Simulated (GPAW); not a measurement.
A run of GPAW 26.7.0 is set up as follows.

run.py

```python
import numpy as np
from ase.dft.bandgap import bandgap
from ase.io import read, write
from ase.units import GPa
from gpaw import GPAW, PW
from gpaw.spinorbit import soc_eigenstates

atoms = read('TiSe2.cif')

calc = GPAW(mode=PW(600),
            xc='MGGA_X_SCAN+MGGA_C_SCAN',
            kpts={'size': (6, 6, 3), 'gamma': True},
            occupations={'name': 'fermi-dirac', 'width': 0.05},
            nbands=24,
            convergence={'density': 1e-05, 'energy': 1e-05},
            maxiter=150,
            txt='gpaw.txt')
atoms.calc = calc
energy = atoms.get_potential_energy()
forces = atoms.get_forces()
stress = atoms.get_stress()
calc.write('gs.gpw')
write('result.traj', atoms)
print(f'Energy: {energy:.6f} eV')
print('Forces (eV/A):')
print(forces.round(4))
print('Stress (GPa):', (stress / GPa).round(3))
print('Fermi level:', round(calc.get_fermi_level(), 4), 'eV')
print(f'Gap: {bandgap(calc)[0]:.4f} eV, direct: {bandgap(calc, direct=True)[0]:.4f} eV')

path = atoms.cell.bandpath('GMKGALHA,LM,KH', npoints=100, eps=1e-4)
bs_calc = calc.fixed_density(kpts=path, symmetry='off', nbands=38,
                             convergence={'bands': 'CBM+6.0', 'eigenstates': 1e-6}, txt='bands.txt')
bs = bs_calc.band_structure()
bs.write('bs.json')
print(f'Gap on the path: {bandgap(bs_calc)[0]:.4f} eV')

soc = soc_eigenstates(bs_calc, theta=90, phi=0, ignore_xc_potential=True)
np.savetxt('soc_bands.dat', soc.eigenvalues(), fmt='%.4f')
mesh = soc_eigenstates('gs.gpw', theta=90, phi=0, ignore_xc_potential=True)
np.savetxt('soc_mesh.dat', mesh.eigenvalues(), fmt='%.4f')
print('Fermi level with spin-orbit coupling:', round(mesh.fermi_level, 4), 'eV')
```

TiSe2.cif

```cif
data_TiSe2
_cell_length_a 3.53600000
_cell_length_b 3.53600000
_cell_length_c 6.00400000
_cell_angle_alpha 90.00000000
_cell_angle_beta 90.00000000
_cell_angle_gamma 120.00000000
_space_group_name_H-M_alt 'P1'
_space_group_name_Hall 'P 1'
_space_group_IT_number 1
loop_
_space_group_symop_operation_xyz
'x,y,z'
loop_
_atom_site_label
_atom_site_type_symbol
_atom_site_symmetry_multiplicity
_atom_site_Wyckoff_symbol
_atom_site_fract_x
_atom_site_fract_y
_atom_site_fract_z
_atom_site_occupancy
Se1 Se 1 a 0.6666666667 0.3333333333 0.7448000000 1
Se2 Se 1 a 0.3333333333 0.6666666667 0.2552000000 1
Ti1 Ti 1 a 0.0000000000 0.0000000000 0.0000000000 1
```

Potentials or basis: GPAW PAW data sets (gpaw-data 1.2.1), pw.

Command:

```sh
$ OMP_NUM_THREADS=1 python run.py
```

**Question.** What does it give for the largest force?

**Answer.** 0.133 eV/Å.

**Question.** Estimate the band gap along the path.

**Answer.** None (metal or under the smearing width).

**Question.** Estimate the pressure.

**Answer.** 0.4 GPa.

Stress tensor (GPa, compression positive):
```
0.22 0.00 0.00
0.00 0.22 0.00
0.00 0.00 0.82
```

Caveat: spin-orbit coupling was added after a scalar SCF, so levels and gaps hold it while energy, forces, pressure and moments don't; this program's spin-orbit splittings come out too wide for heavy elements; the PAW data sets were made with another functional, which shifts forces and pressure a little.

Timing: the SCAN band structure behind this (3 atoms in its input) took 2.1 min of wall time on one thread of Intel Xeon Platinum 8488C (Sapphire Rapids). The host was shared with other jobs.
